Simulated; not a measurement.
The system is MnCl2 (Scacchite).

```xyz
3
Lattice="1.8430 1.0641 5.8233 -1.8430 1.0641 5.8233 0.0000 -2.1281 5.8233" Properties=species:S:1:pos:R:3 pbc="T T T"
Mn    0.0000    0.0000    0.0000
Cl    0.0000    0.0000   13.1025
Cl    0.0000    0.0000    4.3675
```

Base run:

| Quantity | Value |
| --- | --- |
| Program | unnamed code |
| Functional | PBE |
| Potentials or basis | built-in PAW |
| Cutoff | 420 eV (not typed: the program's choice for these potentials) |
| k mesh | 7 × 7 × 7 |
| Occupations | fermi-dirac, width 0.05 eV |
| Spin | collinear spin, ferromagnetic start |
| Starting moments | [2.0, 0.0, 0.0] μB |
| Fixed moment | 2 μB |

Its results: pressure -7.7 GPa; site moments Mn +1.91; Cl -0.02 μB; largest force 1.325 eV/Å.

Task: The run is repeated on the same cell with these changes: fixed moment from 2 μB to 8 μB; moments at the start from [2.0, 0.0, 0.0] to [8.0, 0.0, 0.0]. What comes out?

Result: Pressure 18.5 GPa; site moments Mn +4.78; Cl +0.87 μB; largest force 2.346 eV/Å.

Caveats: the cell's inner coordinates are idealised or old, which leaves forces on the atoms; the total moment is fixed, so each spin has its own Fermi level; a cell with one magnetic atom can't hold antiferromagnetic order, which such compounds often take; the thresholds are loose for stress.

Of two timed runs behind this (PBE single point; inputs of 3 atoms), the shorter took 4.6 s of wall time and the longer 7.2 s, on 2 threads of Arm Neoverse V2. Launch command: `dft run input.yaml --threads 2 --pin off --max-ram 5632MiB --backend cpu --events-out ev --progress --plain --runs-dir out`. The hosts were shared, so the times are rough. The program was a development build.
